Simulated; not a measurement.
**17O NMR of the central transition in PbSO₄**

Cell: an entry of the Crystallography Open Database (COD) whose atoms were relaxed with PBE, the cell held.

```cif
data_PbSO4
_symmetry_space_group_name_H-M 'Pnma'
_symmetry_Int_Tables_number 62
_cell_length_a 8.5160
_cell_length_b 5.3990
_cell_length_c 6.9890
_cell_angle_alpha 90.000
_cell_angle_beta 90.000
_cell_angle_gamma 90.000
loop_
_atom_site_label
_atom_site_type_symbol
_atom_site_symmetry_multiplicity
_atom_site_Wyckoff_symbol
_atom_site_fract_x
_atom_site_fract_y
_atom_site_fract_z
Pb Pb 4 c 0.1885 0.2500 0.1673
S S 4 c 0.4363 0.7500 0.1842
O9 O 4 c 0.3053 0.7500 0.0418
O13 O 4 c 0.5931 0.7500 0.0943
O17 O 8 d 0.4193 0.9760 0.3096
```

One atom of each set is listed.

Method: Kohn–Sham DFT, PBE, plane waves and PAW, scalar-relativistic, 420 eV cutoff, Γ-centred 3×4×3 k-points, Fermi–Dirac smearing 0.02 eV.

17O has I = 5/2 and Q = -25.58 mb (Pyykkö 2018); at 7.05 T its Larmor frequency is ν₀ = 40.7 MHz. Only the quadrupole interaction is simulated: positions count from each site's isotropic chemical shift, and J coupling is left out, as are shift anisotropy and dipolar coupling, which fast spinning averages.

Problem. Give C_Q, η, the quadrupolar product P_Q = |C_Q|(1 + η²/3)^½, the second-order isotropic shift and the breadth of the pattern (fast magic-angle spinning) for each O site.

Solution. 

```
site                              first shell  C_Q (MHz)     η  P_Q (MHz)  δ_QIS (ppm)  breadth (kHz)
  O9  1 S at 1.50 Å; also 3 Pb at 2.62–3.01 Å      -8.17  0.07       8.18         -242           21.6
 O13  1 S at 1.48 Å; also 3 Pb at 2.61–3.27 Å      -8.44  0.04       8.45         -258           22.8
 O17  1 S at 1.51 Å; also 3 Pb at 2.65–2.93 Å      -7.93  0.06       7.93         -228           20.2
```

δ_QIS = −(ν_Q²/30ν₀²)[I(I+1) − 3/4](1 + η²/3) × 10⁶ ppm with ν_Q = 3|C_Q|/[2I(2I−1)]; it falls as 1/B₀² in ppm, and the breadth as 1/B₀ in kHz.

The broadest static pattern spans 57 kHz. The table holds for spinning faster than that; slower spinning leaves sidebands.

At O9, O13 and O17 V_zz points along its bond to S (within 2°) in each case.

Time and hardware: the run behind this (24 atoms in its input) took 43 s on 4 threads of Intel Xeon 6975P-C (Granite Rapids). The command was `dft run input.yaml --threads 4 --pin off --max-ram 8192MiB --backend cpu --events-out ev --progress --plain --runs-dir out`. The host was shared, so the time is rough. The program was a development build.
